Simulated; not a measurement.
# ZrIr3: computed DOS

Space group Pm-3m (No. 221). a = 3.940 Å, b = 3.940 Å, c = 3.940 Å, α = 90.00°, β = 90.00°, γ = 90.00°
```json
{"atom": "Zr", "site": "1a", "symmetry": "m-3m", "x": "0.0000", "y": "0.0000", "z": "0.0000"}
{"atom": "Ir", "site": "3c", "symmetry": "4/mm.m", "x": "0.0000", "y": "0.5000", "z": "0.5000"}
```

The runs use the primitive cell with vectors (3.940, 0.000, 0.000), (0.000, 3.940, 0.000), (0.000, 0.000, 3.940) Å, to which the k mesh refers.

The geometry is COD entry 1523584, unchecked; take it as a test cell.

Spin polarisation is left out, and whether a magnetic state lies lower isn't shown here.

No spin–orbit coupling, which matters for the heavy atoms here.

The calculation used an electronic-structure code, DFT, LDA, all-electron LAPW, scalar-relativistic.

Numerical set-up: a Γ-centred 9×9×9 k mesh, Fermi–Dirac smearing of 0.03 eV, basis error target 1 meV/atom, no spin polarisation.

**Question.** Which of the resolved shells contributes most within 0.3 eV of the Fermi level?

**Answer.** Ir 5d, with 73 % of all states there; Zr 4d follows with 12 %.

**Question.** Where is the centre of the filled Ir 5d states between -14 eV and the top of the filled states?

**Answer.** -2.98 eV from the Fermi level.

**Question.** Tabulate the density of states.

**Answer.** States per eV and cell, averaged over 0.4 eV, from -9.0 to 5.6 eV, with energies (bin centres) from the Fermi level; empty bins are left out. The partial columns, the largest 3 alone, are projections on Löwdin-orthogonalised atomic shells (those that the program's projection atoms carry: the occupied ones and, for some elements, an empty d or f shell; other empty shells have no column), summed over atoms of an element. Weights on diffuse s and p shells depend on that basis and aren't pure angular character.
| E (eV) | total | Ir 5d | Zr 4d | Ir 6s |
| --- | --- | --- | --- | --- |
| -8.9 | 0.06 | 0.00 | 0.00 | 0.04 |
| -8.5 | 0.17 | 0.01 | 0.00 | 0.11 |
| -8.1 | 0.26 | 0.01 | 0.00 | 0.17 |
| -7.7 | 0.35 | 0.02 | 0.00 | 0.23 |
| -7.3 | 0.48 | 0.05 | 0.01 | 0.32 |
| -6.9 | 0.71 | 0.11 | 0.02 | 0.46 |
| -6.5 | 1.77 | 0.59 | 0.17 | 0.87 |
| -6.1 | 1.77 | 0.84 | 0.27 | 0.59 |
| -5.7 | 2.93 | 1.76 | 0.47 | 0.55 |
| -5.3 | 5.62 | 3.69 | 0.78 | 0.83 |
| -4.9 | 5.46 | 4.34 | 0.51 | 0.35 |
| -4.5 | 4.87 | 4.09 | 0.41 | 0.14 |
| -4.1 | 3.49 | 3.00 | 0.28 | 0.07 |
| -3.7 | 4.82 | 4.09 | 0.44 | 0.12 |
| -3.3 | 4.39 | 3.73 | 0.38 | 0.15 |
| -2.9 | 5.49 | 4.55 | 0.42 | 0.31 |
| -2.5 | 4.42 | 3.60 | 0.34 | 0.29 |
| -2.1 | 8.12 | 6.63 | 0.90 | 0.33 |
| -1.7 | 4.83 | 4.02 | 0.53 | 0.14 |
| -1.3 | 5.45 | 4.49 | 0.55 | 0.16 |
| -0.9 | 5.13 | 4.31 | 0.43 | 0.14 |
| -0.5 | 4.15 | 3.03 | 0.55 | 0.15 |
| -0.1 | 3.39 | 2.44 | 0.45 | 0.11 |
| 0.3 | 1.81 | 1.37 | 0.17 | 0.07 |
| 0.7 | 1.64 | 1.34 | 0.12 | 0.05 |
| 1.1 | 2.18 | 2.00 | 0.11 | 0.02 |
| 1.5 | 0.95 | 0.83 | 0.07 | 0.01 |
| 1.9 | 0.47 | 0.22 | 0.15 | 0.03 |
| 2.3 | 2.17 | 0.71 | 1.13 | 0.15 |
| 2.7 | 6.23 | 2.08 | 3.42 | 0.35 |
| 3.1 | 5.01 | 1.90 | 2.37 | 0.52 |
| 3.5 | 4.98 | 1.86 | 2.30 | 0.51 |
| 3.9 | 1.56 | 0.36 | 0.84 | 0.22 |
| 4.3 | 1.66 | 0.34 | 0.98 | 0.14 |
| 4.7 | 1.31 | 0.26 | 0.80 | 0.08 |
| 5.1 | 1.13 | 0.23 | 0.63 | 0.07 |
| 5.5 | 0.92 | 0.19 | 0.50 | 0.04 |

Run time: the run behind this (4 atoms in its input) took 2.8 min on one thread of Arm Neoverse V2, with a peak memory of 0.69 GiB. Launch command: `dft run input.yaml --threads 1 --pin off --max-ram 4096MiB --backend cpu --events-out ev --progress --plain --runs-dir out`. The host was shared, and the program was a development build.
